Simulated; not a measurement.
**What DFT gives for GaCl3**

```
Cl Ga
1.0
     0.00000    6.80756    0.00000
     5.93266   -3.40378    0.00000
    -1.84815    3.40378   -5.68629
Cl Ga
6 2
Direct
  0.73690 0.00000 0.00000
  0.26310 0.00000 0.00000
  0.30765 0.17440 0.55910
  0.69235 0.82560 0.44090
  0.17873 0.55276 0.19530
  0.82127 0.44724 0.80470
  0.34131 0.91264 0.23002
  0.65869 0.08736 0.76998
```

Level: PBE, no spin polarisation; 420 eV; 5×5×5 Γ-centred mesh; methfessel-paxton occupations (width 0.0491 eV); the program, fixed geometry.

Problem. Which atom feels the largest force, and which way?

Solution. The largest is on Cl3 (and as large on other atoms): 0.80 eV/Å, components (0.39, 0.00, -0.69). It makes 177° with the line to a nearest neighbour, Ga7 at 2.10 Å, pointing away from it.

Problem. What is the character of the valence top and the conduction bottom?

Solution. Within 0.7 eV of the edges, the states project mainly on Cl p (98 %) below the gap and on Ga s (48 %) and Cl p (39 %) above it.

Problem. What is the band gap?

Solution. The gap is 4.40 eV, indirect (the least direct gap found is 4.42 eV).

Problem. Give the Bader charges.

Solution. Bader charges in e: Ga +1.56, Cl -0.52. In the mean Ga gives up most and Cl takes most.

Problem. Is the cell too large or too small?

Solution. The pressure is 3.6 GPa (compression positive), so with the atoms held at these fractions the cell would first expand. The principal stresses 2.6, 3.6, 4.7 GPa differ, so its shape would change too.

Origin: a database entry at a rescaled volume.

Timing: the run behind this (8 atoms in its input) needed 2.5 min of wall time on one thread of Intel Xeon Platinum 8175M (Skylake/Cascade Lake). Launch command: `dft run input.yaml --threads 1 --pin off --max-ram 2560MiB --backend cpu --events-out ev --progress --plain --runs-dir out`. The host was shared, so the time is rough. The program was a development build.
